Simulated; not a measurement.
# CaF2 (Fluorite) (Fm-3m): notebook

The runs below take CaF2 (Fluorite) through band structure, with PBEsol.

All numbers are computed with an electronic-structure code; they aren't measurements. Logs are shortened: lines on timing, memory, paths and dates and some standing lists are left out, and cuts for length are marked.

### Step 1. The structure

It takes space group Fm-3m (No. 225, cubic). The conventional cell has a = 5.462 Å, b = 5.462 Å, c = 5.462 Å, α = 90.00°, β = 90.00°, γ = 90.00°. Ca (site symmetry m-3m) has 8 F at 2.37 Å as nearest neighbours. F (site symmetry -43m) is surrounded by 4 Ca at 2.37 Å.

### Step 2. Band structure, PBEsol

File input.yaml:

```yaml
crystal:
  lattice:
    - [0.0, 2.731, 2.731]
    - [2.731, 0.0, 2.731]
    - [2.731, 2.731, 0.0]
  atoms:
    - { symbol: Ca, position: [0.0, 0.0, 0.0] }
    - { symbol: F, position: [0.75, 0.75, 0.75] }
    - { symbol: F, position: [0.25, 0.25, 0.25] }
kpoints:
  mp_grid: { grid: [8, 8, 8] }
  band_path:
    path:
      - [0.0, 0.0, 0.0]
      - [0.5, 0.0, 0.5]
      - [0.5, 0.25, 0.75]
      - [0.375, 0.375, 0.75]
      - [0.0, 0.0, 0.0]
      - [0.5, 0.5, 0.5]
      - [0.625, 0.25, 0.625]
      - [0.5, 0.25, 0.75]
    npoints: 12
scf:
  occupations: { method: fermi_dirac, width: 0.05 }
hamiltonian:
  xc: pbesol
  pseudopotentials: { kind: all_electron, datasets: crystal }
output:
  forces: true
  stress: true
  eigenvalues: true
  elf: true
  volumetric_format: npy
```

Potentials or basis: all-electron PAW datasets made for the crystal.

The run is started by

```bash
dft run input.yaml --threads 2 --pin off --max-ram 8192MiB --backend cpu --events-out ev --progress --plain --runs-dir out
```

Log:

```text
Warning: RAYON_NUM_THREADS=2 ignored (pool sized by the plan → 2); use --threads N
hamiltonian.pseudopotentials.datasets: crystal makes datasets for this crystal and solves the spheres of its atoms anew in each pass: cutoff 300.0 eV, the density's 1200.0 eV; for an error of 0.50 meV an atom under PBE, 1.5 meV for the cell; an energy difference from a run of another recipe may be off by several times the error for the cell, under r2SCAN by more, where some 0.1 meV an atom stays at smaller errors; F in spheres of 1.085 Å, 7 of its electrons in bands; Ca in spheres of 1.275 Å, 10 of its electrons in bands
Engine: dft, aarch64-unknown-linux-gnu
Pseudopotentials: kind: all_electron
Pseudopotential: Ca, paw, valence charge 10, recommended cutoff 300 eV (normal), crystal/all_electron/pbesol/scalar/gaussian/Ca, Koelling and Harmon's equation, gaussian nucleus
Pseudopotential: F, paw, valence charge 7, recommended cutoff 300 eV (normal), crystal/all_electron/pbesol/scalar/gaussian/F, Koelling and Harmon's equation, gaussian nucleus
Functional definition: PBEsol
  exchange = pbesol_x
  correlation = pbesol_c
Crystal: 3 atoms, lattice volume = 40.738 Å³
Basis set: ecut = 300 eV, 531 PW (Γ), exchange–correlation on 48×48×48 points (8 copies of the dense FFT grid, shifted against one another)
Bands: 16, of which v1, the nominal top of the filled ones, is band 12 counted from 1 (11 counted from 0)
Symmetry: 48 space group operations
Space group: Fm-3m (ITA 225), of the structure as read, at distance tolerance 3.4e-5 Å
k-points: 29 of 512
Non-local potential: Ca, projectors of the file, l = 0: 2, l = 1: 2, l = 2: 2
Non-local potential: F, projectors of the file, l = 0: 2, l = 1: 2
PAW form: soft (Blöchl's): semilocal exchange-correlation on the pseudo side does not see the compensation charge
PAW one-centre angular grid: Ca, 110 points (default); XC on its mesh's 1943 points in the sphere
PAW one-centre angular grid: F, 110 points (default); XC on its mesh's 1957 points in the sphere
Initial density: superposition of atomic densities (neutral atoms: chi_scale 0, normalization atom)
Initial wavefunctions: pseudopotential atomic-orbital guess
Functional: x = pbesol(κ = 0.804, μ = 0.12345679012345678), c = pbesol(β = 0.046)
iter 1 solved again at ethr=1.59e-2 eV; its pass at ethr=1.00e-1 eV (dr2=3.81e0 eV) is discarded
SCF iter   1: F=—  HF=-23920.344241 eV  |F-HF|=—  |Δ(HF+E_count)|=         —  Δρ=9.86e-2  dr2=3.81e0  ethr=1.59e-2  ⟨swp⟩=2.2  Hψ=2548  notcnv=0
preconditioner: auto → none  [insulator: Δε(μ)=8.600 eV  Ē_g=19.549 eV  σ=0.050 eV  W_gap=1.00  n_scr=14 (ndim 8)  ℏωp=27.3 eV  f_vac=0.000  D(μ)=0.00/eV (n_scr^D=0)  ε∞_Penn≈2.9]
SCF iter   2: F=—  HF=-23919.555869 eV  |F-HF|=—  |Δ(HF+E_count)|=   7.88e-1  Δρ=4.92e-2  dr2=5.34e-1  ethr=1.59e-2  ⟨swp⟩=4.0  Hψ=1302  notcnv=0
SCF iter   3: F=—  HF=-23919.332955 eV  |F-HF|=—  |Δ(HF+E_count)|=   2.23e-1  Δρ=1.18e-2  dr2=7.76e-2  ethr=2.23e-3  ⟨swp⟩=3.8  Hψ=1297  notcnv=0
iter 4 solved again at ethr=3.52e-6 eV; its pass at ethr=3.23e-4 eV (dr2=8.45e-4 eV) is discarded
SCF iter   4: F=—  HF=-23919.361642 eV  |F-HF|=—  |Δ(HF+E_count)|=   2.87e-2  Δρ=1.47e-3  dr2=8.94e-4  ethr=3.52e-6  ⟨swp⟩=3.5  Hψ=2620  notcnv=0  defer=1
SCF iter   5: F=—  HF=-23919.362228 eV  |F-HF|=—  |Δ(HF+E_count)|=   5.86e-4  Δρ=3.34e-4  dr2=3.81e-5  ethr=3.52e-6  ⟨swp⟩=3.0  Hψ=1073  notcnv=0  defer=1
SCF iter   6: F=—  HF=-23919.361862 eV  |F-HF|=—  |Δ(HF+E_count)|=   3.67e-4  Δρ=6.04e-5  dr2=1.32e-6  ethr=1.59e-7  ⟨swp⟩=3.1  Hψ=948  notcnv=0  defer=1
SCF iter   7: F=-23919.361865 eV  HF=-23919.361865 eV  |F-HF|=3.54e-8  |Δ(HF+E_count)|=   2.95e-6  Δρ=6.97e-6  dr2=2.15e-8  ethr=5.49e-9  ⟨swp⟩=3.1  Hψ=1084  notcnv=0  defer=2
SCF 1 converged in 7 iterations: F = -23919.361866 eV  dr2 = 2.15e-8
  Residual-converged pass: ⟨swp⟩=4.0  Hψ=1246  notcnv=0  max |occ|·‖R‖ = 6.4e-6 eV (tolerance 6.5e-6 eV)  dr2=2.28e-8  dr2_onsite=4.95e-9  max |Δocc| = 0.0e0
NSCF: frozen V_eff on 85 k-points
SCF converged after 7 iterations
Free energy (F): -23919.361866 eV
Harris-Foulkes:  -23919.361866 eV  (|F-HF|=3.54e-8)
Internal energy: -23919.361866 eV  (E = F + TS)
E sigma→0 (E₀):  -23919.361866 eV
Past the cutoff: the bands carry plane waves up to 1.75 times it, of which those up to 1.5 times it add -0.000154 eV an atom, each by itself; the spheres take 0.000271 eV an atom off the energy for waves past 1.75 times it
By the cutoff:   a pressure is off by up to 0.008 GPa (1.2 times the spheres' own share and the shells' term, over an atom's volume, and 0.004 GPa: a bound that held against runs at twice the plane waves)
Past the cutoffs: a stress includes 0.0038 GPa for waves and charges beyond them, in addition to the slope of what the spheres take
In the spheres:  the bands' charges fall short by 5.3e-7 e at most (sound up to 1e-3)
Fermi energy:    7.146977 eV
--- Per-component energies (eV) ---
  E_band       = -180.275456
  E_kinetic    = 354.265474
  E_local      = -1170.403333  (includes V_loc(G=0)·N_el)
  E_nonlocal   = -68.415689
  E_hartree    = 622.866023
  E_xc         = -145.209473
  E_vxc        = -189.338396  (∫ρ·V_xc dr)
  E_paw        = -24196.954107  (= ΣΔE_a)
  E_vpaw       = -2669.993583  (= ΣTr[D̂ρ^β])
  E_ewald      = -1633.390363
  E_smearing   = -0.000000  (= −TS)
  E_closure    = 2317.879602  (closes the sum)
  Σ components = -23919.361866   (vs F -23919.361866, Δ=0.00e0)
  The terms above E_closure are by the made datasets' own strengths, without shells solved beside the bands.
--- Forces (eV/Å), atoms counted from 1 ---
  atom   1  Ca    -0.00000000     0.00000000    -0.00000000
  atom   2  F      0.00000000    -0.00000000     0.00000000
  atom   3  F      0.00000000     0.00000000     0.00000000
  max |Σ_I F_I| component: 2.08e-17 eV/Å
--- Stress (GPa, compression-positive) ---
       -1.882368       0.000000       0.000000
       -0.000000      -1.882368      -0.000000
        0.000000      -0.000000      -1.882368
  P = ⅓ Tr σ = -1.8824 GPa (-18.824 kbar)
--- Band table (eV; the first three rows and the last of 29) ---
  k-point 0: bands = ["-32.2946", "-16.2913", "-15.5047", "-13.3162", "-13.3162", "-13.3162", "1.3861", "1.3861", "1.3861", "3.2668", "3.2668", "3.2668", "10.6295", "12.6536"]
  k-point 1: bands = ["-32.2896", "-16.3325", "-15.5451", "-13.3226", "-13.3226", "-13.2461", "1.4572", "1.4572", "1.5153", "3.0814", "3.1941", "3.1941", "11.0333", "12.6873"]
  k-point 2: bands = ["-32.2773", "-16.4022", "-15.6760", "-13.3380", "-13.3380", "-13.0694", "1.6442", "1.6442", "1.8212", "2.6946", "3.0093", "3.0093", "11.9485", "12.7676"]
  k-point 28: bands = ["-32.2484", "-16.2784", "-16.2784", "-13.4270", "-12.9727", "-12.9727", "1.2358", "1.3639", "2.4698", "2.4698", "3.2420", "3.4335", "11.8834", "13.2537"]
```

Run time: 4.7 s. Hardware: 2 threads of Arm Neoverse V2, shared host; peak memory 0.43 GiB.

Results:

* Free energy: -23919.3619 eV
* Pressure: -1.9 GPa
* Band gap on the k mesh: 7.11 eV, indirect (least direct gap 7.36 eV)
* Band gap along the path: 7.11 eV, indirect (least direct gap 7.36 eV)

Levels at the corners of the path, in eV from the valence-band top:
```csv
point,band 10,band 11,band 12,band 13,band 14,band 15
Γ,-0.26,-0.26,-0.26,7.11,9.13,9.13
X,-0.37,-0.37,0.00,8.03,9.48,10.08
W,-1.05,-0.28,-0.09,8.36,9.73,9.90
K,-0.65,-0.45,-0.10,8.29,9.67,9.80
Γ,-0.26,-0.26,-0.26,7.11,9.13,9.13
L,-1.26,-0.85,-0.85,9.35,9.35,9.71
U,-0.65,-0.45,-0.10,8.29,9.67,9.80
W,-1.05,-0.28,-0.09,8.36,9.73,9.90
```

### Step 3. Band structure, PBEsol

input.yaml, as its differences from that of step 2:

```diff
@@ -26,3 +26,6 @@
   xc: pbesol
-  pseudopotentials: { kind: all_electron, datasets: crystal }
+  pseudopotentials:
+    kind: all_electron
+    lapw: { basis_error: 0.002 }
+    dirac_shells: { Ca: ["2p"] }
 output:
@@ -31,3 +34 @@
   eigenvalues: true
-  elf: true
-  volumetric_format: npy
```

Potentials or basis: all-electron LAPW, inner shells corrected to Dirac's equation.

The run is started by

```bash
dft run input.yaml --threads 2 --pin off --max-ram 8192MiB --backend cpu --events-out ev --progress --plain --runs-dir out
```

Wall time 5.2 s (2 threads of Arm Neoverse V2, shared host); peak memory 0.28 GiB.

The run converged. Its results:

* Free energy: -23919.4716 eV
* Pressure: -1.9 GPa
* Band gap on the k mesh: 7.11 eV, indirect (least direct gap 7.36 eV)
* Band gap along the path: 7.11 eV, indirect (least direct gap 7.36 eV)

Levels at the corners of the path, in eV from the valence-band top:
| point | band 12 | band 13 | band 14 | band 15 | band 16 | band 17 | band 18 | band 19 | band 20 |
| --- | --- | --- | --- | --- | --- | --- | --- | --- | --- |
| Γ | -2.14 | -2.14 | -0.26 | -0.26 | -0.26 | 7.11 | 9.13 | 9.13 | 11.23 |
| X | -1.67 | -1.67 | -0.37 | -0.37 | 0.00 | 8.03 | 9.48 | 10.08 | 10.86 |
| W | -2.16 | -1.05 | -1.05 | -0.28 | -0.09 | 8.36 | 9.73 | 9.90 | 9.90 |
| K | -1.75 | -1.52 | -0.65 | -0.45 | -0.10 | 8.29 | 9.67 | 9.80 | 10.31 |
| Γ | -2.14 | -2.14 | -0.26 | -0.26 | -0.26 | 7.11 | 9.13 | 9.13 | 11.23 |
| L | -1.53 | -1.31 | -1.26 | -0.85 | -0.85 | 9.35 | 9.35 | 9.71 | 10.54 |
| U | -1.75 | -1.52 | -0.65 | -0.45 | -0.10 | 8.29 | 9.67 | 9.80 | 10.31 |
| W | -2.16 | -1.05 | -1.05 | -0.28 | -0.09 | 8.36 | 9.73 | 9.90 | 9.90 |
